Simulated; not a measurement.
**SiGe under changes of volume**

One of the cells (21.291 Å³/atom); the others are scaled copies at fixed shape and fractional positions:

```xyz
4
Lattice="3.9045 0.0000 0.0000 -1.9522 3.3814 0.0000 0.0000 0.0000 6.4508" Properties=species:S:1:pos:R:3 pbc="T T T"
Ge    0.0000    2.2542    0.0025
Ge    1.9522    1.1271    3.2279
Si    0.0000    2.2542    2.4165
Si    1.9522    1.1271    5.6419
```

The cell comes from a database or a generator and needn't be the stable form of this composition.

* Program: an electronic-structure code
* Functional: LDA
* Potentials or basis: built-in PAW
* Cutoff: 420 eV (not typed: the program's choice for these potentials)
* k mesh: 8 × 8 × 4
* Occupations: fermi-dirac, width 0.05 eV
* Spin: no spin polarisation

```tsv
volume (Å³/atom)	energy over the lowest point (meV/atom)	pressure (GPa)	gap on the mesh (eV)	largest force (eV/Å)
20.014	6.95	3.3	0.26	0.030
20.440	0.96	1.3	0.30	0.020
20.866	0.00	-0.5	0.33	0.011
21.291	?	?	?	?
21.717	11.08	-3.5	0.30	0.005
22.143	22.19	-4.8	0.24	0.012
22.569	36.50	-5.9	0.19	0.018
```

Problem. What does the run at 21.291 Å³/atom give?

Solution. Energy over the lowest point 3.53 meV/atom; pressure -2.1 GPa; gap on the mesh 0.35 eV; largest force 0.003 eV/Å.

Worked out: A Birch-Murnaghan fit of order 3 (a polynomial in V^(-2/3)) to the other rows has its minimum at 20.74 Å³/atom with B0 = V·E''(V) = 85 GPa and B' = 4.6 at fixed shape and positions, which overstates the stiffness. It gives 3.53 meV/atom at 21.291 Å³/atom, against the run's 3.53, and -dE/dV = -2.1 GPa, against -2.1. A parabola through the other rows of the gap, of slope -0.719 eV per unit of ln V there, gives 0.32 eV, against the run's 0.35.

Energies are extrapolated to zero smearing.

Caveats: the PAW data sets come from PBE, with cores solved anew for the run's functional, which leaves a small shift of forces and pressure.

A mesh can miss the band edges. Spin-orbit coupling on Ge is left out.

Cost: 7 timed runs behind this (LDA single point; inputs of 4 atoms) took 4 to 6.4 s of wall time each (median 4.4 s), on 2 threads of Arm Neoverse N1. Launch command: `dft run input.yaml --threads 2 --pin off --max-ram 5632MiB --backend cpu --events-out ev --progress --plain --runs-dir out`. The hosts were shared, and the program was a development build.
